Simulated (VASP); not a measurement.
Set up this calculation in VASP 6.6.1, as the native input.

```yaml
Task: band structure
Functional: PBE
Potentials_or_basis: VASP PAW PBE potentials, release 54 (Cd, Se, Zn)
Cutoff: 600 eV
k_mesh: 5 × 5 × 4
Occupations: fermi-dirac, width 0.05 eV
Spin: no spin polarisation
Further_INCAR_settings: ALGO = Normal; EDIFF = 1e-06
```

ZnCdSe2:

```
CELL_PARAMETERS angstrom
4.15045 0.00000 0.00000
0.00000 4.15045 0.00000
0.00000 0.00000 5.96197
ATOMIC_POSITIONS crystal
Cd 0.00000 0.00000 0.00000
Se 0.50000 0.00000 0.27392
Se 0.00000 0.50000 0.72608
Zn 0.50000 0.50000 0.50000
```

The cell comes from a database or a generator and needn't be the stable form of this composition.

One way to write it, as run:

POSCAR

```
ZnCdSe2
1.0
    4.1504522600      0.0000000000      0.0000000000
    0.0000000000      4.1504522600      0.0000000000
    0.0000000000      0.0000000000      5.9619723100
Cd Se Zn
1 2 1
Direct
    0.0000000000      0.0000000000      0.0000000000
    0.5000000000      0.0000000000      0.2739225900
    0.0000000000      0.5000000000      0.7260774100
    0.5000000000      0.5000000000      0.5000000000
```

INCAR.step1

```
SYSTEM = ZnCdSe2
PREC = Accurate ; ENCUT = 600
EDIFF = 1E-6 ; ISMEAR = -1
SIGMA = 0.05 ; LREAL = .False.
LASPH = .True. ; NELM = 80
ALGO = Normal ; ISIF = 2
LWAVE = .False. ; LCHARG = .True.
GGA = PE
```

KPOINTS.step1

```
Automatic mesh
0
Gamma
  5 5 4
  0 0 0
```

INCAR.step2

```
SYSTEM = ZnCdSe2
PREC = Accurate ; ENCUT = 600
EDIFF = 1E-6 ; ISMEAR = 0
SIGMA = 0.05 ; LREAL = .False.
LASPH = .True. ; NELM = 80
ALGO = Normal ; ISIF = 2
LWAVE = .False. ; LCHARG = .False.
GGA = PE ; ICHARG = 11
```

KPOINTS.step2

```
path GXMGZRAZ,XR,MA
20
line-mode
reciprocal
 0.0000000000  0.0000000000  0.0000000000  G
 0.0000000000  0.5000000000  0.0000000000  X

 0.0000000000  0.5000000000  0.0000000000  X
 0.5000000000  0.5000000000  0.0000000000  M

 0.5000000000  0.5000000000  0.0000000000  M
 0.0000000000  0.0000000000  0.0000000000  G

 0.0000000000  0.0000000000  0.0000000000  G
 0.0000000000  0.0000000000  0.5000000000  Z

 0.0000000000  0.0000000000  0.5000000000  Z
 0.0000000000  0.5000000000  0.5000000000  R

 0.0000000000  0.5000000000  0.5000000000  R
 0.5000000000  0.5000000000  0.5000000000  A

 0.5000000000  0.5000000000  0.5000000000  A
 0.0000000000  0.0000000000  0.5000000000  Z

 0.0000000000  0.5000000000  0.0000000000  X
 0.0000000000  0.5000000000  0.5000000000  R

 0.5000000000  0.5000000000  0.0000000000  M
 0.5000000000  0.5000000000  0.5000000000  A
```

Potentials or basis: VASP PAW PBE potentials, release 54 (Cd, Se, Zn).

Command:

```bash
$ cat potpaw_PBE.54/Cd/POTCAR potpaw_PBE.54/Se/POTCAR potpaw_PBE.54/Zn/POTCAR > POTCAR
$ cp INCAR.step1 INCAR
$ cp KPOINTS.step1 KPOINTS
$ mpirun -np 1 vasp_std > vasp.out
$ cp INCAR.step2 INCAR
$ cp KPOINTS.step2 KPOINTS
$ mpirun -np 1 vasp_std > vasp.out
```

Results of the run:

| Quantity | Value |
| --- | --- |
| Band gap on the k mesh | 0.78 eV, direct |
| Band gap along the path | 0.78 eV, direct |

Caveat: the log is that of the step along the path at fixed density, whose energy, stress, charges and moments have no meaning.

Run time: 6 min on 1 thread of AMD EPYC 7R13 Processor (Zen 3) (shared host), peak memory 0.63 GiB.
